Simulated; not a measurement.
# SrCd: how the settings move a single-point run

Aim: see which settings change the result for SrCd, by how much, and at what cost.

Method: reference: DFT, r2SCAN, all-electron PAW with datasets made for the crystal, scalar-relativistic.

**1. The system as given**

Symmetry: Cmmm, No. 65, orthorhombic system. Conventional cell: a = 5.679 Å, b = 5.736 Å, c = 4.036 Å, α = 90.00°, β = 90.00°, γ = 90.00°. Around Sr (site symmetry mmm) lie 8 Cd at 3.48 to 3.51 Å. Around Cd (site symmetry mmm) lie 8 Sr at 3.48 to 3.51 Å.

Structure file:

```
CELL_PARAMETERS angstrom
4.03563 -0.02018 0.00000
-0.02018 4.03563 0.00000
0.00000 0.00000 4.03563
ATOMIC_POSITIONS crystal
Sr 0.50000 0.50000 0.50000
Cd 0.00000 0.00000 0.00000
```

**2. Baseline**

Input file input.yaml:

```yaml
crystal:
  lattice:
    - [4.03562997, -0.0201781498, 0.0]
    - [-0.0201781498, 4.03562997, 0.0]
    - [0.0, 0.0, 4.03562997]
  atoms:
    - { symbol: Sr, position: [0.5, 0.5, 0.5] }
    - { symbol: Cd, position: [0.0, 0.0, 0.0] }
kpoints:
  mp_grid: { grid: [9, 9, 9] }
scf:
  occupations: { method: fermi_dirac, width: 0.05 }
hamiltonian:
  xc: r2scan
  pseudopotentials: { kind: all_electron, datasets: crystal }
output:
  forces: true
  stress: true
  eigenvalues: true
  efg: { contact_densities: true }
```

On the command line:

```sh
$ dft run input.yaml --threads 1 --pin off --max-ram 2048MiB --backend cpu --events-out ev --progress --plain --runs-dir out
```

Excerpt of the output:

```text
[...]
Basis set: ecut = 240 eV, 543 PW (Γ), exchange–correlation on 81×81×81 points (27 copies of the dense FFT grid, shifted against one another)
[...]
k-points: 125 of 729
[...]
SCF iter   1: F=—  HF=-238791.034651 eV  |F-HF|=—  |Δ(HF+E_count)|=         —  Δρ=1.69e-2  dr2=2.48e-1  dr2_τ=3.41e-3  ethr=8.51e-4  ⟨swp⟩=3.0  Hψ=15656  notcnv=0
preconditioner: auto → Kerker (q_TF=auto, 2.394 Å⁻¹)  [metal: Δε(μ)=0.060 eV  Ē_g=14.472 eV  σ=0.050 eV  W_gap=0.28  n_scr=18 (ndim 8)  ℏωp=20.5 eV  f_vac=0.000  D(μ)=1.06/eV (n_scr^D=6)]
SCF iter   2: F=—  HF=-238791.085399 eV  |F-HF|=—  |Δ(HF+E_count)|=   5.07e-2  Δρ=9.16e-3  dr2=6.69e-2  dr2_τ=5.93e-5  ethr=8.28e-4  ⟨swp⟩=3.1  Hψ=6421  notcnv=0  defer=7
[...]
SCF iter  10: F=—  HF=-238791.133795 eV  |F-HF|=—  |Δ(HF+E_count)|=   5.42e-8  Δρ=6.34e-6  dr2=8.03e-8  dr2_τ=1.60e-10  ethr=2.01e-9  ⟨swp⟩=3.0  Hψ=4969  notcnv=0
[...]
SCF iter  11: F=-238791.133795 eV  HF=-238791.133795 eV  |F-HF|=7.57e-10  |Δ(HF+E_count)|=   2.43e-8  Δρ=2.71e-6  dr2=5.95e-9  dr2_τ=6.26e-11  ethr=2.01e-11  ⟨swp⟩=2.0  Hψ=9635  notcnv=0
[...]
SCF converged after 11 iterations
Free energy (F): -238791.133795 eV
[...]
E sigma→0 (E₀):  -238791.129063 eV
[...]
Fermi energy:    10.065472 eV
[...]
  P = ⅓ Tr σ = 0.0869 GPa (0.869 kbar)
[...]
```

Run time: 54 s. Hardware: 1 thread of Intel Xeon Platinum 8488C (Sapphire Rapids), shared host.

**3. Changing settings: occupations.method cold, xc_grid 3**

input.yaml, as its differences from that of step 2:

```diff
@@ -11,3 +11,3 @@
 scf:
-  occupations: { method: fermi_dirac, width: 0.05 }
+  occupations: { method: cold, width: 0.05 }
 hamiltonian:
@@ -20 +20,3 @@
   efg: { contact_densities: true }
+basis:
+  xc_grid: 3
```

On the command line:

```sh
$ dft run input.yaml --threads 1 --pin off --max-ram 2048MiB --backend cpu --events-out ev --progress --plain --runs-dir out
```

Standard output, cut to the lines that bear on the results:

```text
[...]
Sr, Cd: output.efg is read without spin–orbit coupling, which moves field gradients at and beside such atoms by some per cent and up to a factor of two; PAW files take it under magnetization.noncollinear and magnetization.spin_orbit
[...]
Pseudopotentials: kind: all_electron
Pseudopotential: Sr, paw, valence charge 10, recommended cutoff 240 eV (normal), Koelling and Harmon's equation, gaussian nucleus
Pseudopotential: Cd, paw, valence charge 20, recommended cutoff 240 eV (normal), Koelling and Harmon's equation, gaussian nucleus
Functional definition: r2SCAN
[...]
Crystal: 2 atoms, lattice volume = 65.724 Å³
Basis set: ecut = 240 eV, 543 PW (Γ), exchange–correlation on 81×81×81 points (27 copies of the dense FFT grid, shifted against one another)
Bands: 19, of which v1, the nominal top of the filled ones, is band 15 counted from 1 (14 counted from 0)
Symmetry: 8 space group operations
Space group: Cmmm (ITA 65), of the structure as read, at distance tolerance 4.0e-5 Å
k-points: 125 of 729
[...]
SCF iter   1: F=—  HF=-238791.030478 eV  |F-HF|=—  |Δ(HF+E_count)|=         —  Δρ=1.68e-2  dr2=2.48e-1  dr2_τ=3.38e-3  ethr=8.53e-4  ⟨swp⟩=3.5  Hψ=13175  notcnv=0
[...]
SCF iter  10: F=-238791.129413 eV  HF=-238791.129413 eV  |F-HF|=8.69e-8  |Δ(HF+E_count)|=   1.39e-6  S|Δr|=    0.00e0  Δρ=5.44e-6  dr2=5.56e-9  dr2_τ=3.76e-9  ethr=2.04e-10  ⟨swp⟩=3.2  Hψ=4661  notcnv=0  defer=1
[...]
SCF converged after 10 iterations
[...]
Entropy (-TS):   0.000112 eV (0.056 meV/atom)
Past the cutoff: the bands carry plane waves up to 2.50 times it, of which those up to 1.5 times it add -0.001380 eV an atom, each by itself; the spheres take 0.001477 eV an atom off the energy for waves past 2.50 times it
Past the cutoffs: a stress includes 0.0024 GPa for waves and charges beyond them, in addition to the slope of what the spheres take
In the spheres:  the bands' charges fall short by 5.8e-6 e at most (sound up to 1e-3)
Fermi energy:    10.064947 eV
[...]
  The terms above E_closure are by the made datasets' own strengths, without shells solved beside the bands.
--- Forces (eV/Å), atoms counted from 1 ---
  atom   1  Sr     0.00000000     0.00000000     0.00000000
  atom   2  Cd    -0.00000000     0.00000000     0.00000000
[...]
--- Stress (GPa, compression-positive) ---
        0.094805       0.244265       0.000000
        0.244265       0.094805       0.000000
        0.000000       0.000000       0.093151
  P = ⅓ Tr σ = 0.0943 GPa (0.943 kbar)
--- PAW observables at the nuclei: V_zz in 10²¹ V/m², potentials from the cell's mean, atoms counted from 1 ---
  atom   1  Sr V_zz =    -0.085093   η = 0.9263   by run symmetry: allowed
            electrostatic potential = -5508.641074 V   contact ρ = 400526.564432 e/Å³
  atom   2  Cd V_zz =    -0.252907   η = 0.9205   by run symmetry: allowed
            electrostatic potential = -7705.385467 V   contact ρ = 1034249.918102 e/Å³
--- Band table (eV; the first three rows and the last of 125) ---
  k-point 0: bands = ["-95.5657", "-55.6856", "-55.6834", "-55.6810", "-27.1473", "-8.4703", "-8.4690", "-8.4676", "1.0132", "1.0134", "1.1606", "1.1658", "1.1708", "4.0352", "11.6761", "11.6765", "14.1739"]
[...]
```

Wall time 44 s (1 thread of Intel Xeon Platinum 8488C (Sapphire Rapids), shared host).

Changing the smearing hardly moves the energy: -0.2 meV/atom. Cost: 10 SCF cycles against 11.

**4. Variant: xc revpbe**

input.yaml, as its differences from that of step 2:

```diff
@@ -13,3 +13,3 @@
 hamiltonian:
-  xc: r2scan
+  xc: revpbe
   pseudopotentials: { kind: all_electron, datasets: crystal }
```

On the command line:

```sh
$ dft run input.yaml --threads 1 --pin off --max-ram 2048MiB --backend cpu --events-out ev --progress --plain --runs-dir out
```

Standard output, cut to the lines that bear on the results:

```text
[...]
band count auto-derived: 18 (N_el = 22.0; filled up to band 11; 15 by the electrons, moments and atoms)
Sr, Cd: output.efg is read without spin–orbit coupling, which moves field gradients at and beside such atoms by some per cent and up to a factor of two; PAW files take it under magnetization.noncollinear and magnetization.spin_orbit
[...]
[... 2 set-up lines as earlier in the session ...]
Pseudopotential: Cd, paw, valence charge 12, recommended cutoff 240 eV (normal), Koelling and Harmon's equation, gaussian nucleus
Functional definition: revPBE
[...]
Crystal: 2 atoms, lattice volume = 65.724 Å³
Basis set: ecut = 240 eV, 543 PW (Γ), exchange–correlation on 48×48×48 points (8 copies of the dense FFT grid, shifted against one another)
[...]
--- Forces (eV/Å), atoms counted from 1 ---
  atom   1  Sr     0.00000000     0.00000000     0.00000000
  atom   2  Cd     0.00000000     0.00000000     0.00000000
[...]
--- Stress (GPa, compression-positive) ---
        1.731865       0.223715       0.000000
        0.223715       1.731865       0.000000
        0.000000       0.000000       1.736163
  P = ⅓ Tr σ = 1.7333 GPa (17.333 kbar)
--- PAW observables at the nuclei: V_zz in 10²¹ V/m², potentials from the cell's mean, atoms counted from 1 ---
  atom   1  Sr V_zz =    +0.032683   η = 0.7957   by run symmetry: allowed
            electrostatic potential = -5508.628922 V   contact ρ = 401319.909017 e/Å³
  atom   2  Cd V_zz =    +0.267828   η = 0.9486   by run symmetry: allowed
            electrostatic potential = -7705.194798 V   contact ρ = 1036426.857617 e/Å³
--- Band table (eV; the first three rows and the last of 125) ---
  k-point 0: bands = ["-25.6932", "-7.6403", "-7.6387", "-7.6371", "1.5227", "1.5228", "1.6562", "1.6610", "1.6658", "4.4636", "11.5416", "11.5421", "14.1100", "14.1133", "14.1174", "15.3185"]
[...]
```

It took 25 s on 1 thread of Intel Xeon Platinum 8488C (Sapphire Rapids), shared host.

Total energies don't compare across a change of functional; the pressure goes from 0.1 to 1.7 GPa. At this fixed cell a higher pressure means that this functional prefers a larger volume than the reference. Cost: 9 SCF cycles against 11, 25 s against 54 s.

**5. Comparison**

| run | ending | energy change | pressure (GPa) | gap (eV) | force (eV/Å) | cycles | time |
| --- | --- | --- | --- | --- | --- | --- | --- |
| reference | converged | 0 | 0.1 | 0.00 | 0.00 | 11 | 54 s |
| 1: occupations.method cold, xc_grid 3 | converged | -0.2 meV/atom (σ→0) | 0.1 | 0.00 | 0.00 | 10 | 44 s |
| 2: xc revpbe | converged | not comparable | 1.7 | 0.00 | 0.00 | 9 | 25 s |

Residual by cycle in the longest SCF loop of each run; runs are numbered as in the table. The quantity is the density residual dr2, in eV.

| cycle | reference | run 1 | run 2 |
| --- | --- | --- | --- |
| 1 | 0.248 | 0.248 | 0.372 |
| 2 | 0.0669 | 0.0413 | 0.118 |
| 3 | 0.0186 | 0.0121 | 0.00902 |
| 4 | 0.00415 | 0.00186 | 0.0011 |
| 5 | 4.8e-4 | 1.6e-4 | 9.2e-5 |
| 6 | 1.1e-4 | 1.9e-5 | 1.7e-5 |
| 7 | 1.4e-5 | 3.6e-6 | 1.1e-6 |
| 8 | 4.7e-6 | 9.5e-7 | 1.9e-7 |
| 9 | 6.0e-7 | 6.1e-8 | 3.1e-8 |
| 10 | 8.0e-8 | 5.6e-9 | - |
| 11 | 6.0e-9 | - | - |

«occupations.method cold, xc_grid 3» moves the energy by -0.2 meV/atom. The pressure spans 0.1 to 1.7 GPa over the reference and the converged variants.

The datasets were made anew for the changed input, so energy differences between these runs can be off by several times the datasets' stated error.
